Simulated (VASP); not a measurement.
MgF2, 3 atoms in the cell. The typed cell holds 3 atoms: a = 3.245 Å, b = 3.771 Å, c = 3.771 Å, α = 44.09°, β = 90.00°, γ = 90.00°. The cell comes from a database or a generator and needn't be the stable form of this composition. The cell isn't the ideal one: atoms moved at random, drawn with an rms of 0.05 Å.

* Program: VASP 6.6.1
* Task: single point
* Functional: PBE
* Potentials or basis: VASP PAW PBE potentials, release 64 (Mg, F)
* Cutoff: 520 eV
* k mesh: 8 × 10 × 10
* Occupations: fermi-dirac, width 0.05 eV
* Spin: no spin polarisation
* Further INCAR settings: ALGO = Normal; EDIFF = 1e-07; NBANDS = 15

Potentials or basis: VASP PAW PBE potentials, release 64 (Mg, F).

The run is started by

```console
$ cat potpaw_PBE.64/Mg/POTCAR potpaw_PBE.64/F/POTCAR > POTCAR
$ mpirun -np 1 vasp_std > vasp.out
```

Hardware: 1 thread of Intel(R) Xeon(R) 6975P-C (Granite Rapids) (shared host).

Estimate the wall time of this run.

Wall time 60 s on 1 thread of Intel(R) Xeon(R) 6975P-C (Granite Rapids), on a shared host, peak memory 0.29 GiB. Counts: scf iterations 14, k points 404.
